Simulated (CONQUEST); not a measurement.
LaAg:

```
CELL_PARAMETERS angstrom
3.76000 0.00000 0.00000
0.00000 3.76000 0.00000
0.00000 0.00000 3.76000
ATOMIC_POSITIONS crystal
La 0.50000 0.50000 0.50000
Ag 0.00000 0.00000 0.00000
```

Program: CONQUEST 1.3. Alike in all runs: task single point; no spin polarisation; cell as given.

**Question.** Order these runs on this cell by their pressure, lowest first.
A. level LDA; potentials or basis PseudoDojo NC PBEsol, SZ, grid cutoff 120 Ha; k mesh 5 × 5 × 5; smearing fermi-dirac 0.1 eV
B. level PBE; potentials or basis PseudoDojo NC PBE, DZP, grid cutoff 120 Ha; k mesh 7 × 7 × 7; smearing fermi-dirac 0.05 eV
C. level BLYP; potentials or basis PseudoDojo NC PBEsol, DZ, grid cutoff 120 Ha; k mesh 6 × 6 × 6; smearing fermi-dirac 0.1 eV

**Answer.** A (-0.2 GPa), B (5.4 GPa), C (7.6 GPa).

Caveats: the basis of atomic orbitals isn't converged, which shifts pressures, moduli and gaps; the potentials were made for another functional, which shifts forces and pressure (some runs); the atomic basis is small (some runs).

Run times: 3 timed runs behind this took 15 to 48 s of wall time each, on one thread of Intel Xeon 6975P-C (Granite Rapids) or Intel Xeon Platinum 8259CL (Skylake/Cascade Lake). The hosts were shared with other jobs.
